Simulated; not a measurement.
Set up this calculation, as the native input.

```yaml
Task: single point
Functional: PBE
Potentials_or_basis: built-in PAW
Cutoff: "420 eV (not typed: the program's choice for these potentials)"
k_mesh: 9 × 9 × 9
Occupations: fermi-dirac, width 0.05 eV
Spin: collinear spin, ferromagnetic start
Starting_moments: "[3.0, 0.0, 0.0] μB"
Fixed_moment: 3 μB
```

The system is FeO2.

```
CELL_PARAMETERS angstrom
1.49585 0.86363 4.92114
-1.49585 0.86363 4.92114
0.00000 -1.72726 4.92114
ATOMIC_POSITIONS crystal
Fe 0.50000 0.50000 0.50000
O 0.23208 0.23208 0.23208
O 0.76792 0.76792 0.76792
```

The cell comes from a database or a generator and needn't be the stable form of this composition.

The input as run:

input.yaml

```yaml
crystal:
  lattice:
    - [1.4958539147, 0.8636316603, 4.9211385085]
    - [-1.4958539147, 0.8636316603, 4.9211385085]
    - [0.0, -1.7272633207, 4.9211385085]
  atoms:
    - { symbol: Fe, position: [0.5, 0.5, 0.5], spin: 3.0 }
    - { symbol: O, position: [0.232084, 0.232084, 0.232084] }
    - { symbol: O, position: [0.767916, 0.767916, 0.767916] }
hamiltonian:
  xc: pbe
  pseudopotentials: { kind: paw }
magnetization:
  spin_polarized: true
  initial_magnetization: 3.0
  spin_locking: { lock_magnetization: hard }
kpoints:
  mp_grid: { grid: [9, 9, 9] }
scf:
  occupations: { method: fermi_dirac, width: 0.05 }
  lower_state_search: "off"
output:
  forces: true
  stress: true
  eigenvalues: true
  write_density: true
  write_potential: true
  elf: true
  volumetric_format: npy
```

Potentials or basis: built-in PAW.

Launch:

```sh
$ dft run input.yaml --threads 2 --pin off --max-ram 5632MiB --backend cpu --events-out ev --progress --plain --runs-dir out
```

It gave:

The pressure is -12.4 GPa. The largest force is 1.002 eV/Å and the net moment is 3.00 μB per cell. The absolute moment is 3.02 μB per cell. The site moments are Fe +2.54; O +0.10 μB.

Caveat: the pressure holds a Pulay correction of +0.7 GPa for the finite cutoff; the total moment is fixed, so each spin has its own Fermi level; a cell with one magnetic atom can't hold antiferromagnetic order, which such compounds often take; forces of over 1 eV/Å show positions far from the minimum, so gaps and moduli don't describe the material at rest; the thresholds are loose for stress.

Run time: 9 s on 2 threads of Arm Neoverse V1 (shared host), peak memory 0.38 GiB.
